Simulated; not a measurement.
Y2C:

```xyz
3
Lattice="1.8124 1.0464 5.9880 -1.8124 1.0464 5.9880 0.0000 -2.0928 5.9880" Properties=species:S:1:pos:R:3 pbc="T T T"
Y     0.0000    0.0000   13.3305
Y     0.0000    0.0000    4.6335
C     0.0000    0.0000    0.0000
```

Base run:

| Property | Result |
| --- | --- |
| Program | unnamed code |
| Functional | r2SCAN0 |
| Potentials or basis | built-in PAW |
| Cutoff | 500 eV (not typed: the program's choice for these potentials) |
| k mesh | 5 × 5 × 5 |
| Occupations | fermi-dirac, width 0.05 eV |
| Spin | no spin polarisation |

Its results: band gap on the k mesh 0.88 eV, indirect (least direct gap 1.28 eV); pressure 0.7 GPa; largest force 0.291 eV/Å.

Question: After a change of settings the same cell gave: band gap on the k mesh 0.78 eV, indirect (least direct gap 1.12 eV); pressure 0.3 GPa; largest force 0.266 eV/Å. Which change was it?
A. functional from r2SCAN0 to PBE0; cutoff from 500 eV (not typed: the program's choice for these potentials) to 420 eV (not typed: the program's choice for these potentials)
B. functional from r2SCAN0 to r2SCAN
C. functional from r2SCAN0 to LDA; cutoff from 500 eV (not typed: the program's choice for these potentials) to 420 eV (not typed: the program's choice for these potentials)
D. functional from r2SCAN0 to PBEsol; cutoff from 500 eV (not typed: the program's choice for these potentials) to 420 eV (not typed: the program's choice for these potentials)

Answer: A.

Caveats: odd divisions of the mesh miss points on the zone boundary, where band edges often lie, so the gap on the mesh can be too wide; the PAW data sets come from PBE, with cores solved anew for the run's functional, which leaves a small shift of forces and pressure; the thresholds are loose for stress.

Run times: 6 timed runs behind this (inputs of 3 atoms) needed 1.9 to 54 s of wall time each (median 15 s), on 2 threads of Arm Neoverse V2. Launch command: `dft run input.yaml --threads 2 --pin off --max-ram 5632MiB --backend cpu --events-out ev --progress --plain --runs-dir out`. The hosts were shared, so the times are rough. The program was a development build.
